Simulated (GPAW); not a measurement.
The system is NiHg.

```
CELL_PARAMETERS angstrom
2.98399 0.00000 0.00000
0.00000 2.98399 0.00000
0.00000 0.00000 3.14000
ATOMIC_POSITIONS crystal
Hg 0.00000 0.00000 0.00000
Ni 0.50000 0.50000 0.50000
```

Program: GPAW 26.7.0. Alike in all runs: spin collinear, ferromagnetic start; cell as given; k mesh 9 × 9 × 9; cutoff (eV) 600.

**Question.** Order these runs on this cell by their pressure, lowest first.
A. level RPBE; potentials or basis the program's PAW data sets (release 1.2.1) made for this functional, pw; smearing gaussian 0.1 eV
B. level PBE+U; potentials or basis GPAW PAW data sets (gpaw-data 1.2.1), pw; U Ni d U = 1 eV; smearing improved-tetrahedron-method
C. level LDA; potentials or basis the program's PAW data sets (release 1.2.1) made for this functional, pw; smearing gaussian 0.02 eV

**Answer.** C (5.1 GPa), B (19.4 GPa), A (24.8 GPa).

Caveats: the stock nickel data set gives pressures a few GPa off other programs; so large a pressure means that the cell lies far from this level's equilibrium, or that cutoff or potentials fall short (some runs); the U is typed as a test and isn't derived for this compound (some runs).

Timing: 3 timed runs behind this (inputs of 2 atoms) took 72 to 77 s of wall time each, on one thread of Intel Xeon Platinum 8488C (Sapphire Rapids). Of these: LDA single point, 72 s; RPBE single point, 74 s. Each time covers all that its run computed. The hosts were shared with other jobs.
